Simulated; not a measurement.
SrHI: levels along high-symmetry lines

```yaml
crystal:
  lattice:
    - [4.37100, 0.00000, 0.00000]
    - [0.00000, 4.37100, 0.00000]
    - [0.00000, 0.00000, 8.45000]
  atoms:
    - { symbol: Sr, position: [0.00000, 0.50000, 0.20000] }
    - { symbol: Sr, position: [0.50000, 0.00000, 0.80000] }
    - { symbol: H, position: [0.00000, 0.00000, 0.00000] }
    - { symbol: H, position: [0.50000, 0.50000, 0.00000] }
    - { symbol: I, position: [0.00000, 0.50000, 0.70000] }
    - { symbol: I, position: [0.50000, 0.00000, 0.30000] }
```

Atoms are numbered in the order listed.

The cell comes from COD entry 9009184, which wasn't checked; take it as a given geometry.

Spin–orbit coupling is left out, though it moves levels of the heavy atoms by tenths of an eV or more.

The calculation used DFT, PBE, all-electron LAPW, scalar-relativistic.

Sampling and basis: a Γ-centred 5×5×3 k mesh, Fermi–Dirac smearing of 0.02 eV, basis error target 1 meV/atom, no spin polarisation.

Points in fractions of the reciprocal vectors of this cell: Γ (0, 0, 0), X (0, 0.5, 0), M (0.5, 0.5, 0), Z (0, 0, 0.5), R (0, 0.5, 0.5), A (0.5, 0.5, 0.5). The path joins them by straight lines in the order Γ–X–M–Γ–Z–R–A–Z–X; legs that retrace an earlier one aren't tabulated. Energies are in eV from the top of the valence band.

(1) Is there a gap, and where are the band edges?

(2) List the levels between -20 and 5 eV at the symmetry points.

Results:

(1) 2.21 eV, direct at Z (0, 0, 0.5).

(2) 
Γ: -16.49, -16.44 (×2), -16.43 (×3), -12.55, -12.37, -3.59, -2.03 (×2), -1.93, -1.76 (×2), -1.01, -0.20, 2.42, 3.87, 3.89, 4.49 (×2), 4.52, 4.69, 4.94
X: -16.64 (×2), -16.43 (×2), -16.41 (×2), -12.10 (×2), -3.77 (×2), -2.48 (×2), -2.31 (×2), -0.09 (×2), 3.60 (×2), 4.40 (×2), 4.84 (×2)
M: -16.55 (×2), -16.52 (×2), -16.42 (×2), -12.25 (×2), -3.24 (×2), -2.74 (×2), -2.10 (×2), -0.83 (×2), 3.37 (×2)
Z: -16.48, -16.44 (×3), -16.43 (×2), -12.52, -12.41, -3.18, -3.00, -2.04 (×2), -1.75 (×2), -0.18, 0.00, 2.21, 3.44, 4.30, 4.38, 4.66 (×2), 4.75, 4.87
R: -16.64 (×2), -16.43 (×2), -16.41 (×2), -12.10 (×2), -3.88 (×2), -2.31 (×2), -2.23 (×2), -0.40 (×2), 4.15 (×2), 4.70 (×2)
A: -16.55 (×2), -16.52 (×2), -16.42 (×2), -12.24 (×2), -3.20 (×2), -2.82 (×2), -2.16 (×2), -0.73 (×2), 4.24 (×2), 4.62 (×2)

The run behind this (6 atoms in its input) took 46 s of wall time on 2 threads (processor not recorded). The program was a development build.
